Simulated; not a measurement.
A relaxation computed with an electronic-structure code, from input to last step.

```yaml
crystal:
  lattice:
    - [-7.7621949255, 0.0, -6.3938253833]
    - [3.8810974627, 6.7222579946, -6.3938253833]
    - [3.8810974627, -6.7222579946, -6.3938253833]
  atoms:
    - { symbol: Ni, position: [0.5001903929, 0.3335237262, 0.6668570595], spin: 2.0 }
    - { symbol: Ga, position: [0.1664002202, -0.0002664465, 0.3330668869] }
    - { symbol: Ga, position: [0.3354568157, 0.1681992825, -0.0020467328] }
    - { symbol: Ga, position: [0.8312866005, 0.168790149, 0.5015326158] }
    - { symbol: Ga, position: [0.3348659492, 0.6646199339, 0.5021234823] }
    - { symbol: Ga, position: [-8.31988e-05, 0.3333615164, 0.1666738299] }
    - { symbol: Ga, position: [0.6648253478, 0.0025449383, 0.8324015866] }
    - { symbol: Ga, position: [0.5000281831, 0.8333404965, 0.1665834679] }
    - { symbol: Ga, position: [0.1692116049, 0.4990682533, 0.8314920145] }
    - { symbol: Ga, position: [7.1632e-06, 0.8332501345, 0.6666948498] }
    - { symbol: Ga, position: [0.6657349199, 0.4981586811, 0.3358782716] }
    - { symbol: Ga, position: [0.8332917658, 0.6666250992, -4.15675e-05] }
    - { symbol: Ga, position: [0.4991851226, 0.1677855359, 0.3362841976] }
    - { symbol: Ga, position: [0.1671544599, 0.8333897139, -0.000330235] }
    - { symbol: Ga, position: [0.3344522025, 0.0029508643, 0.6658517893] }
    - { symbol: Ga, position: [0.8330030983, 0.0004877932, 0.1667230473] }
    - { symbol: Ga, position: [0.3331759621, 0.5000524168, 0.1670838002] }
    - { symbol: Ga, position: [0.0004171335, 0.1665092954, 0.8333857502] }
    - { symbol: Ga, position: [0.6667190835, 0.8337504669, 0.4998426287] }
    - { symbol: Ga, position: [0.4989991859, 0.6643480915, 0.8315361385] }
    - { symbol: Ga, position: [0.169617531, 0.3325184559, 0.5011188692] }
    - { symbol: Ga, position: [5.63806e-05, 0.6663364317, 0.3338211265] }
    - { symbol: Ga, position: [0.6648694718, 0.3323325192, -0.0023185752] }
    - { symbol: Ga, position: [0.8310147581, 0.4982028052, 0.6656658526] }
    - { symbol: P, position: [0.3816692318, 0.2150025652, 0.5483358985] }
    - { symbol: P, position: [0.0417651119, 0.8750984452, 0.2084317786] }
    - { symbol: P, position: [0.2092601234, 0.04232214, 0.8754668177] }
    - { symbol: P, position: [0.708800151, 0.0425934567, 0.3756554733] }
    - { symbol: P, position: [0.2089888067, 0.5421334843, 0.3759267901] }
    - { symbol: P, position: [0.8746809464, 0.2088393251, 0.0415632637] }
    - { symbol: P, position: [0.5415602071, 0.8747046619, 0.7085001753] }
    - { symbol: P, position: [0.3755059918, 0.7082299303, 0.041347613] }
    - { symbol: P, position: [0.0413713285, 0.375166842, 0.7082268738] }
    - { symbol: P, position: [0.874896597, 0.7080142797, 0.5421726584] }
    - { symbol: P, position: [0.5418335086, 0.3748935405, 0.2080379952] }
    - { symbol: P, position: [0.708858057, 0.5421913903, 0.8755247237] }
    - { symbol: P, position: [0.6982812042, 0.3732306675, 0.5479516834] }
    - { symbol: P, position: [0.3757073252, 0.0429532918, 0.2087087455] }
    - { symbol: P, position: [0.5398973342, 0.2146183501, 0.8649478709] }
    - { symbol: P, position: [0.0420420788, 0.2090406585, 0.3762866252] }
    - { symbol: P, position: [0.5421635683, 0.7083818375, 0.3752848356] }
    - { symbol: P, position: [0.2086181689, 0.3754969016, 0.0417151708] }
    - { symbol: P, position: [0.8750485041, 0.0419515023, 0.708830235] }
    - { symbol: P, position: [0.7083807346, 0.8764317401, 0.0414541507] }
    - { symbol: P, position: [0.3812850168, 0.5316145375, 0.7065640008] }
    - { symbol: P, position: [0.2096199585, 0.8753754121, 0.5423739918] }
    - { symbol: P, position: [0.874787484, 0.5417140679, 0.2097650735] }
    - { symbol: P, position: [0.0430984068, 0.7081208174, 0.8750474012] }
  host:
    lattice:
      - [3.8810974627, 0.0, 0.0]
      - [-1.9405487314, 3.3611289973, 0.0]
      - [0.0, 0.0, 6.3938253833]
    atoms:
      - { symbol: Ga, position: [0.6666666667, 0.3333333333, 0.4999503395] }
      - { symbol: Ga, position: [0.3333333333, 0.6666666667, -4.96605e-05] }
      - { symbol: P, position: [0.6666666667, 0.3333333333, 0.8740496605] }
      - { symbol: P, position: [0.3333333333, 0.6666666667, 0.3740496605] }
total_charge: 1
basis:
  ecutwfc: 420
  xc_grid: 2
kpoints:
  mp_grid: { grid: [2, 2, 2], shift: [0.5, 0.5, 0.5] }
hamiltonian:
  xc: pbe
scf:
  occupations: { method: gaussian, width: 0.01 }
output:
  forces: true
  stress: false
  eigenvalues: true
  populations: true
  charged_corrections:
    defect_position: [0.50001655, 0.33334989, 0.66668322]
    epsilon: [[12.1747, 0.0, 0.0], [0.0, 12.1747, 0.0], [0.0, 0.0, 12.9626]]
magnetization:
  spin_polarized: true
relax:
  adjacent_minimum: "off"
  f_tol: 0.025
  max_steps: 45
```

```bash
dft run input.yaml --threads 4 --pin off --max-ram 10240MiB --backend cpu --events-out ev --progress --plain --runs-dir out
```

Theory: DFT PBE, scalar-relativistic, plane waves, PAW.

The cell holds a point defect: Ni on a Ga site (b), charge +1.

Of 9 frames 4 are shown, positions in Å and forces in eV/Å; the SCF threshold varies from step to step. The mark taken_back stands on steps that the optimiser undid.

```xyz
48
Lattice="-7.7622 0.0000 -6.3938 3.8811 6.7223 -6.3938 3.8811 -6.7223 -6.3938" Properties=species:S:1:pos:R:3:forces:R:3 pbc="T T T" step=1 free_energy_over_end_meV_per_atom=0.63
Ni    0.0000   -2.2408   -9.5944    0.0000    0.0000    0.0613
Ga    0.0000   -2.2408   -3.1918    0.0000    0.0000    0.1096
Ga   -1.9590    1.1444   -3.2072    0.1084   -0.0115    0.1071
Ga   -3.8510   -2.2368   -9.6010   -0.0641   -0.0881    0.1071
Ga    1.9289    1.0923   -9.6010   -0.0443    0.0996    0.1071
Ga    1.9413    1.1205   -3.1966    0.0069    0.0108    0.0631
Ga   -1.9200   -5.5785   -9.5893   -0.1040   -0.0244    0.0991
Ga   -0.0005    4.4821   -9.5904   -0.0128    0.0006    0.0631
Ga    3.8506   -2.2346   -9.5893    0.0731   -0.0779    0.0991
Ga    5.8214    1.1196   -9.5904    0.0059   -0.0114    0.0631
Ga   -1.9306    1.0909   -9.5893    0.0309    0.1023    0.0991
Ga   -3.8811    4.4815   -9.5899    0.0000    0.0000    0.0682
Ga   -1.9184   -1.1327   -6.4146   -0.0800    0.0371    0.0509
Ga    1.9357    5.6045   -6.3952   -0.0114   -0.0095    0.0157
Ga   -0.0004   -4.4562   -6.4146    0.0078   -0.0879    0.0509
Ga   -5.8170   -1.1175   -6.3952   -0.0026    0.0146    0.0157
Ga    0.0030    2.2383   -6.3958    0.0081    0.0035    0.0113
Ga    3.8775   -4.4829   -6.3958   -0.0010   -0.0088    0.0113
Ga    0.0006    2.2446  -12.7896   -0.0071    0.0053    0.0113
Ga    1.9323   -1.1239  -12.7549    0.0162   -0.0119   -0.0247
Ga    1.9188   -1.1334   -6.4146    0.0722    0.0507    0.0509
Ga    3.8813    2.2353   -6.3952    0.0139   -0.0051    0.0157
Ga   -3.8800    2.2496   -6.3611   -0.0184   -0.0080   -0.0247
Ga   -1.9334   -1.1257  -12.7549    0.0022    0.0200   -0.0247
P     0.0000   -2.2408   -7.3210    0.0000    0.0000   -0.1994
P     3.8811    4.4815   -7.1949    0.0000    0.0000   -0.0350
P     1.9377   -5.6006   -7.2062   -0.0042    0.0218   -0.0391
P    -3.8786   -2.2389   -7.2062    0.0209   -0.0073   -0.0391
P     1.9409    1.1173   -7.2062   -0.0168   -0.0145   -0.0391
P    -5.8176    1.1245   -7.1936   -0.0002   -0.0008   -0.0136
P     1.9409    1.1173  -13.5854    0.0031    0.0203   -0.0296
P    -0.0056    4.4830   -7.1936    0.0007    0.0002   -0.0136
P     3.8836   -2.2389   -7.1916   -0.0191   -0.0075   -0.0296
P    -1.9390    1.1148  -13.5874   -0.0006    0.0005   -0.0136
P    -1.9434    1.1216   -7.1916    0.0160   -0.0128   -0.0296
P     0.0000   -2.2408  -13.5969    0.0000    0.0000   -0.0144
P    -1.8450   -1.1745  -10.3546    0.1884   -0.1077   -0.0640
P    -1.9396   -1.1143   -4.0113   -0.0238    0.0189   -0.0677
P    -0.0009   -4.3717  -10.3546   -0.0009    0.2170   -0.0640
P     1.9454   -1.1243   -4.0113    0.0283    0.0112   -0.0677
P    -0.0026    2.2392  -10.3953    0.0042   -0.0389   -0.0490
P    -0.0001    2.2438   -4.0014   -0.0358    0.0158   -0.0490
P    -3.8784   -4.4829  -10.3953    0.0316    0.0231   -0.0490
P    -1.9362    5.6129  -10.3981    0.0363    0.0236   -0.0563
P     1.8459   -1.1761  -10.3546   -0.1875   -0.1093   -0.0640
P     3.8753    2.2385  -10.4051   -0.0045   -0.0301   -0.0677
P    -3.8737    2.2314  -10.3981    0.0023   -0.0432   -0.0563
P     5.8099   -1.1221  -10.3981   -0.0386    0.0196   -0.0563
48
Lattice="-7.7622 0.0000 -6.3938 3.8811 6.7223 -6.3938 3.8811 -6.7223 -6.3938" Properties=species:S:1:pos:R:3:forces:R:3 pbc="T T T" step=4 free_energy_over_end_meV_per_atom=0.18 taken_back
Ni    0.0000   -2.2408   -9.5880    0.0000    0.0000    0.0971
Ga    0.0000   -2.2408   -3.1831    0.0000    0.0000    0.0071
Ga   -1.9541    1.1572   -3.1970    0.0098   -0.0019    0.0023
Ga   -3.8424   -2.2474   -9.5909   -0.0066   -0.0075    0.0023
Ga    1.9154    1.0902   -9.5909   -0.0032    0.0095    0.0023
Ga    1.9460    1.1196   -3.1926   -0.0078    0.0013    0.0021
Ga   -1.9241   -5.5679   -9.5792   -0.0065    0.0023    0.0042
Ga   -0.0021    4.4866   -9.5865    0.0028   -0.0075    0.0021
Ga    3.8435   -2.2435   -9.5792    0.0012   -0.0067    0.0042
Ga    5.8182    1.1160   -9.5865    0.0051    0.0061    0.0021
Ga   -1.9194    1.0892   -9.5792    0.0052    0.0044    0.0042
Ga   -3.8811    4.4815   -9.5988    0.0000    0.0000    0.0137
Ga   -1.9199   -1.1321   -6.4088    0.0126   -0.0055    0.0066
Ga    1.9317    5.6047   -6.3960   -0.0001   -0.0018   -0.0065
Ga   -0.0002   -4.4577   -6.4088   -0.0016    0.0137    0.0066
Ga   -5.8148   -1.1141   -6.3960   -0.0015    0.0010   -0.0065
Ga    0.0026    2.2387   -6.3962   -0.0001   -0.0004   -0.0098
Ga    3.8780   -4.4828   -6.3962   -0.0003    0.0003   -0.0098
Ga    0.0004    2.2441  -12.7900    0.0004    0.0001   -0.0098
Ga    1.9292   -1.1280  -12.7599    0.0087    0.0061    0.0103
Ga    1.9200   -1.1324   -6.4088   -0.0111   -0.0082    0.0066
Ga    3.8831    2.2317   -6.3960    0.0016    0.0008   -0.0065
Ga   -3.8820    2.2544   -6.3661    0.0009   -0.0106    0.0103
Ga   -1.9283   -1.1265  -12.7599   -0.0097    0.0045    0.0103
P     0.0000   -2.2408   -7.3470    0.0000    0.0000    0.1172
P     3.8811    4.4815   -7.1928    0.0000    0.0000    0.0038
P     1.9371   -5.5968   -7.2057    0.0051   -0.0029    0.0057
P    -3.8749   -2.2403   -7.2057   -0.0051   -0.0030    0.0057
P     1.9379    1.1148   -7.2057    0.0000    0.0059    0.0057
P    -5.8168    1.1261   -7.1951   -0.0047   -0.0015    0.0002
P     1.9422    1.1188  -13.5841   -0.0078    0.0011    0.0014
P    -0.0074    4.4828   -7.1951    0.0036   -0.0033    0.0002
P     3.8816   -2.2385   -7.1902    0.0030   -0.0073    0.0014
P    -1.9380    1.1133  -13.5889    0.0010    0.0048    0.0002
P    -1.9427    1.1197   -7.1902    0.0048    0.0062    0.0014
P     0.0000   -2.2408  -13.6104    0.0000    0.0000   -0.0078
P    -1.8086   -1.1953  -10.3585   -0.0537    0.0332   -0.0957
P    -1.9424   -1.1037   -4.0119   -0.0039   -0.0008    0.0035
P    -0.0011   -4.3298  -10.3585   -0.0019   -0.0631   -0.0957
P     1.9559   -1.1271   -4.0119    0.0013    0.0038    0.0035
P    -0.0033    2.2397  -10.4000    0.0004    0.0107    0.0051
P     0.0007    2.2441   -4.0062    0.0090   -0.0057    0.0051
P    -3.8786   -4.4838  -10.4000   -0.0095   -0.0049    0.0051
P    -1.9312    5.6249  -10.4027    0.0029   -0.0010   -0.0066
P     1.8097   -1.1972  -10.3585    0.0556    0.0299   -0.0957
P     3.8676    2.2308  -10.4057    0.0027   -0.0030    0.0035
P    -3.8658    2.2211  -10.4027   -0.0024   -0.0020   -0.0066
P     5.7970   -1.1238  -10.4027   -0.0006    0.0031   -0.0066
48
Lattice="-7.7622 0.0000 -6.3938 3.8811 6.7223 -6.3938 3.8811 -6.7223 -6.3938" Properties=species:S:1:pos:R:3:forces:R:3 pbc="T T T" step=6 free_energy_over_end_meV_per_atom=2.18 taken_back
Ni    0.0000   -2.2408   -9.5440    0.0000    0.0000    0.0158
Ga    0.0000   -2.2408   -3.1728    0.0000    0.0000   -0.0267
Ga   -1.9700    1.1797   -3.1943    0.0042    0.0586   -0.0590
Ga   -3.8150   -2.2449   -9.5881    0.0487   -0.0329   -0.0590
Ga    1.9039    1.0652   -9.5881   -0.0528   -0.0257   -0.0590
Ga    1.9476    1.1206   -3.1913   -0.0327    0.0589   -0.0522
Ga   -1.9082   -5.5483   -9.5826    0.0019    0.0346   -0.0549
Ga   -0.0037    4.4875   -9.5851   -0.0347   -0.0578   -0.0522
Ga    3.8185   -2.2396   -9.5826   -0.0310   -0.0157   -0.0549
Ga    5.8183    1.1142   -9.5851    0.0674   -0.0011   -0.0522
Ga   -1.9103    1.0656   -9.5826    0.0290   -0.0190   -0.0549
Ga   -3.8811    4.4815   -9.6035    0.0000    0.0000    0.0003
Ga   -1.9046   -1.1388   -6.3877   -0.0628    0.0405   -0.0532
Ga    1.9265    5.6076   -6.3979    0.0353   -0.0080   -0.0051
Ga   -0.0020   -4.4411   -6.3877   -0.0037   -0.0747   -0.0532
Ga   -5.8096   -1.1111   -6.3979   -0.0246   -0.0265   -0.0051
Ga    0.0039    2.2356   -6.4061   -0.0113    0.0207   -0.0159
Ga    3.8747   -4.4823   -6.4061    0.0236   -0.0006   -0.0159
Ga    0.0026    2.2467  -12.8000   -0.0123   -0.0201   -0.0159
Ga    1.9335   -1.1250  -12.7554   -0.0738   -0.0184   -0.2107
Ga    1.9066   -1.1423   -6.3877    0.0665    0.0342   -0.0532
Ga    3.8832    2.2257   -6.3979   -0.0107    0.0345   -0.0051
Ga   -3.8816    2.2492   -6.3616    0.0210    0.0731   -0.2107
Ga   -1.9330   -1.1241  -12.7554    0.0528   -0.0547   -0.2107
P     0.0000   -2.2408   -7.3525    0.0000    0.0000    0.5710
P     3.8811    4.4815   -7.1849    0.0000    0.0000    0.0113
P     1.9289   -5.5921   -7.2035   -0.0223    0.0331    0.0035
P    -3.8668   -2.2356   -7.2035    0.0398    0.0028    0.0035
P     1.9379    1.1054   -7.2035   -0.0175   -0.0359    0.0035
P    -5.8160    1.1240   -7.1979   -0.0133    0.0415    0.0311
P     1.9481    1.1258  -13.5866    0.0228   -0.0075    0.0271
P    -0.0059    4.4846   -7.1979   -0.0293   -0.0322    0.0311
P     3.8726   -2.2369   -7.1927   -0.0049    0.0235    0.0271
P    -1.9403    1.1137  -13.5917    0.0426   -0.0093    0.0311
P    -1.9397    1.1111   -7.1927   -0.0179   -0.0160    0.0271
P     0.0000   -2.2408  -13.6158    0.0000    0.0000   -0.0386
P    -1.7340   -1.2380  -10.3844   -0.6162    0.3509    0.0735
P    -1.9515   -1.0878   -3.9980    0.0807   -0.0501    0.0087
P    -0.0014   -4.2438  -10.3844    0.0042   -0.7091    0.0735
P     1.9742   -1.1272   -3.9980   -0.0837   -0.0448    0.0087
P    -0.0034    2.2326  -10.4118    0.0126    0.0682    0.1101
P    -0.0054    2.2478   -4.0180    0.0528   -0.0450    0.1101
P    -3.8723   -4.4804  -10.4118   -0.0654   -0.0232    0.1101
P    -1.9267    5.6387  -10.4057    0.0011   -0.0257    0.0192
P     1.7354   -1.2404  -10.3844    0.6120    0.3582    0.0735
P     3.8584    2.2150  -10.3918    0.0031    0.0949    0.0087
P    -3.8561    2.2104  -10.4057   -0.0228    0.0120    0.0192
P     5.7828   -1.1268  -10.4057    0.0218    0.0138    0.0192
48
Lattice="-7.7622 0.0000 -6.3938 3.8811 6.7223 -6.3938 3.8811 -6.7223 -6.3938" Properties=species:S:1:pos:R:3:forces:R:3 pbc="T T T" step=9 free_energy_over_end_meV_per_atom=0.00
Ni    0.0000   -2.2408   -9.5547    0.0000    0.0000   -0.0119
Ga    0.0000   -2.2408   -3.1788    0.0000    0.0000   -0.0036
Ga   -1.9570    1.1646   -3.1956   -0.0002    0.0029   -0.0016
Ga   -3.8346   -2.2486   -9.5894    0.0026   -0.0013   -0.0016
Ga    1.9105    1.0840   -9.5894   -0.0024   -0.0016   -0.0016
Ga    1.9465    1.1212   -3.1921   -0.0001    0.0002   -0.0018
Ga   -1.9214   -5.5617   -9.5838    0.0008    0.0029   -0.0033
Ga   -0.0036    4.4863   -9.5859   -0.0001   -0.0002   -0.0018
Ga    3.8367   -2.2443   -9.5838   -0.0029   -0.0007   -0.0033
Ga    5.8194    1.1149   -9.5859    0.0003    0.0000   -0.0018
Ga   -1.9153    1.0837   -9.5838    0.0021   -0.0021   -0.0033
Ga   -3.8811    4.4815   -9.6034    0.0000    0.0000   -0.0038
Ga   -1.9208   -1.1301   -6.3952    0.0008   -0.0005   -0.0008
Ga    1.9310    5.6062   -6.3986    0.0003   -0.0008   -0.0020
Ga   -0.0014   -4.4596   -6.3952    0.0000    0.0010   -0.0008
Ga   -5.8132   -1.1143   -6.3986   -0.0009    0.0002   -0.0020
Ga    0.0023    2.2376   -6.3981   -0.0003   -0.0014   -0.0021
Ga    3.8773   -4.4819   -6.3981   -0.0011    0.0010   -0.0021
Ga    0.0016    2.2443  -12.7919    0.0014    0.0004   -0.0021
Ga    1.9299   -1.1253  -12.7714   -0.0034   -0.0019   -0.0034
Ga    1.9223   -1.1326   -6.3952   -0.0009   -0.0004   -0.0008
Ga    3.8821    2.2304   -6.3986    0.0006    0.0007   -0.0020
Ga   -3.8801    2.2525   -6.3776    0.0001    0.0039   -0.0034
Ga   -1.9309   -1.1271  -12.7714    0.0033   -0.0020   -0.0034
P     0.0000   -2.2408   -7.3109    0.0000    0.0000    0.0153
P     3.8811    4.4815   -7.1905    0.0000    0.0000    0.0028
P     1.9344   -5.5939   -7.2040   -0.0001    0.0011    0.0009
P    -3.8711   -2.2394   -7.2040    0.0010   -0.0004    0.0009
P     1.9367    1.1111   -7.2040   -0.0008   -0.0006    0.0009
P    -5.8185    1.1261   -7.1966    0.0006    0.0004    0.0027
P     1.9439    1.1226  -13.5881    0.0009    0.0001    0.0026
P    -0.0065    4.4814   -7.1966   -0.0007    0.0003    0.0027
P     3.8775   -2.2390   -7.1942   -0.0005    0.0007    0.0026
P    -1.9372    1.1148  -13.5905    0.0001   -0.0007    0.0027
P    -1.9403    1.1163   -7.1942   -0.0004   -0.0008    0.0026
P     0.0000   -2.2408  -13.6182    0.0000    0.0000   -0.0008
P    -1.8014   -1.2001  -10.3765   -0.0062    0.0030    0.0058
P    -1.9447   -1.0995   -4.0022    0.0004   -0.0004    0.0010
P    -0.0005   -4.3212  -10.3765    0.0006   -0.0069    0.0058
P     1.9607   -1.1272   -4.0022   -0.0006   -0.0001    0.0010
P    -0.0024    2.2414  -10.4011    0.0010    0.0019    0.0019
P     0.0017    2.2425   -4.0072    0.0012   -0.0018    0.0019
P    -3.8804   -4.4839  -10.4011   -0.0022   -0.0001    0.0019
P    -1.9300    5.6279  -10.4055    0.0008   -0.0007    0.0008
P     1.8020   -1.2010  -10.3765    0.0057    0.0039    0.0058
P     3.8651    2.2267  -10.3961    0.0002    0.0006    0.0010
P    -3.8639    2.2186  -10.4055   -0.0010   -0.0003    0.0008
P     5.7938   -1.1242  -10.4055    0.0002    0.0010    0.0008
```

The run took 14 min on 4 threads of Arm Neoverse V2, on a shared host, peak memory 4.9 GiB.

The relaxation kept the symmetry at the defect while a level is partly filled, so a distortion that splits the level (Jahn–Teller) was held off and may lie lower. The cell is also small for a charged defect.